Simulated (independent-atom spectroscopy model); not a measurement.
Sr₂H₆Ru: X-ray fluorescence

Material: Sr₂H₆Ru, density 4.273 g/cm³ (from a cell in the Crystallography Open Database). Calculated with the Sherman equation for a thick sample under monochromatic light: primary fluorescence only, ideal detector. Only a fixed set of main lines is modelled (Kα, Kβ; from Sc Lℓ, Lη, Lα, Lβ1-4,6,15, Lγ1-3; from Gd Mα and Mβ, which are rough), and Siegbahn partners within 80 eV are merged at their weighted mean. Lines under 1 keV or 0.3 % are left out.

Conditions: 12 keV photons, incidence 30°, take-off 60° from the surface.

```tsv
energy (keV)	assignment	relative intensity	depth (μm)
1.582	Sr Lℓ	3.0	1.3
1.649	Sr Lη	1.3	1.5
1.806	Sr Lα1,2	100.0	1.8
1.872	Sr Lβ1	52.1	2.0
1.902	Sr Lβ6	0.66	2.0
1.943	Sr Lβ3,4	7.0	0.89
2.196	Sr Lγ2,3	0.92	0.92
2.253	Ru Lℓ	2.8	0.88
2.382	Ru Lη	0.95	1.0
2.558	Ru Lα1,2	99.8	1.2
2.683	Ru Lβ1	41.2	1.3
2.755	Ru Lβ3,4	19.0	1.4
2.763	Ru Lβ6	0.81	1.4
2.836	Ru Lβ2,15	7.0	1.5
2.965	Ru Lγ1	2.2	1.3
3.181	Ru Lγ2,3	3.0	1.4
```

The depth is the 1/e sampling depth of each line in this geometry.

Q: How do the shares of the listed intensity compare with the atomic fractions?

A: Ru: 51.7 % of the intensity, 11.1 % of the atoms; Sr: 48.3 % of the intensity, 22.2 % of the atoms. Excitation, fluorescence yield and absorption in the matrix differ from line to line. No peak is listed for H (not excited, outside the range or under the cut).
